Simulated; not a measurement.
Crystal: ZrO2.

```
Zr O
1.0
     3.59610    0.00000    0.00000
     0.00000    3.59610    0.00000
     0.00000    0.00000    5.17700
Zr O
2 4
Direct
  0.50000 0.50000 0.50000
  0.00000 0.00000 0.00000
  0.50000 0.00000 0.79700
  0.50000 0.00000 0.29700
  0.00000 0.50000 0.70300
  0.00000 0.50000 0.20300
```

- Program: an electronic-structure code
- Task: relaxation of cell and atoms
- Functional: RPBE
- Potentials or basis: built-in PAW
- Cutoff: 420 eV (not typed: the program's choice for these potentials)
- k mesh: 7 × 7 × 5
- Occupations: fermi-dirac, width 0.05 eV
- Spin: no spin polarisation

At the start: volume 11.16 Å³/atom.

Question: Where does the relaxation end?

Answer: It ends after 11 steps and the volume is 11.90 Å³/atom (+6.6 %); space group P4_2/nmc (No. 137, to 0.05 Å).

Step by step:
```
step  energy change (eV)  largest force (eV/Å)  volume (Å³)
   1              0.0000                0.0420        66.95
   2             -0.0842                0.2404        70.66
   3             -0.0930                0.1386        70.53
   4             -0.1044                0.0894        70.45
   5             -0.1116                0.0184        70.83
   6             -0.1111                0.0014        71.06
   7             -0.1112                0.0000        71.03
   8             -0.1356                0.0027        71.03
   9             -0.1351                0.0009        71.35
  10             -0.1350                0.0001        71.39
  11             -0.1367                0.0003        71.39
```

Final structure:
```
CELL_PARAMETERS angstrom
3.64532 0.00000 0.00000
0.00000 3.64532 0.00000
0.00000 0.00000 5.37200
ATOMIC_POSITIONS crystal
Zr 0.50000 0.50000 0.50000
Zr 0.00000 0.00000 0.00000
O 0.50000 0.00000 0.81431
O 0.50000 0.00000 0.31431
O 0.00000 0.50000 0.68569
O 0.00000 0.50000 0.18569
```

Caveat: the plane-wave basis is chosen anew once the cell has moved, so the energies of steps on either side of that aren't comparable; the pressure holds a Pulay correction of +0.6 GPa for the finite cutoff; the PAW data sets come from PBE, with cores solved anew for the run's functional, which leaves a small shift of forces and pressure.

Cost: the RPBE cell relaxation behind this (6 atoms in its input) needed 9.2 s (wall time) on 2 threads of Intel Xeon 6975P-C (Granite Rapids), with a peak memory of 0.44 GiB. Command: `dft run input.yaml --threads 2 --pin off --max-ram 5632MiB --backend cpu --events-out ev --progress --plain --runs-dir out`. The host was shared, and the program was a development build.
